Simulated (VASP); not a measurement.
Crystal: HoBi.

```
Bi Ho
1.0
     3.88302    0.00000    0.00000
     0.00000    3.88302    0.00000
     0.00000    0.00000    3.88302
Bi Ho
1 1
Cartesian
  1.9415 1.9415 1.9415
  0.0000 0.0000 0.0000
```

Measurements of this composition are mostly on another form, of space group No. 225.

- Program: VASP 6.6.1
- Task: relaxation of cell and atoms
- Functional: r2SCAN
- Potentials or basis: VASP PAW PBE potentials, release 64 (Bi_d, Ho)
- Cutoff: 600 eV
- k mesh: 7 × 7 × 7
- Occupations: methfessel-paxton, width 0.1 eV
- Spin: collinear spin, ferromagnetic start
- Starting moments: [0.0, 4.0] μB

At the start: pressure 1.8 GPa; volume 29.27 Å³/atom.

Problem. How do energy, volume and symmetry change on relaxing?

Solution. Over 3 steps the energy falls by 5.9 meV/atom and the volume is 30.34 Å³/atom (+3.7 %); space group Pm-3m (No. 221, to 0.05 Å); moment 3.48 μB per cell.

Step by step:
```csv
step,energy change (eV),largest force (eV/Å),pressure (GPa),volume (Å³)
1,0.0000,0.0000,1.81,58.55
2,-0.0106,0.0000,-0.53,61.39
3,-0.0118,0.0000,0.00,60.69
```

Final structure:
```cif
data_structure
_symmetry_space_group_name_H-M 'P 1'
_symmetry_Int_Tables_number 1
_cell_length_a 3.9298
_cell_length_b 3.9298
_cell_length_c 3.9298
_cell_angle_alpha 90.000
_cell_angle_beta 90.000
_cell_angle_gamma 90.000
_cell_volume 60.69
loop_
_atom_site_label
_atom_site_type_symbol
_atom_site_fract_x
_atom_site_fract_y
_atom_site_fract_z
_atom_site_occupancy
Bi1 Bi 0.50000 0.50000 0.50000 1
Ho1 Ho 0.00000 0.00000 0.00000 1
```

Caveat: the magnetic or orbital state may not be the lowest; the PAW data sets were made with another functional, which shifts forces and pressure a little; without U or exact exchange the f levels are misplaced, which can close gaps and shift moments and volumes.

The r2SCAN cell relaxation behind this (2 atoms in its input) took 20 min of wall time on one MPI rank of Intel Xeon Platinum 8259CL (Skylake/Cascade Lake). Launch command: `mpirun -np 1 vasp_std > vasp.out`. The host was shared with other jobs, which can slow a run.
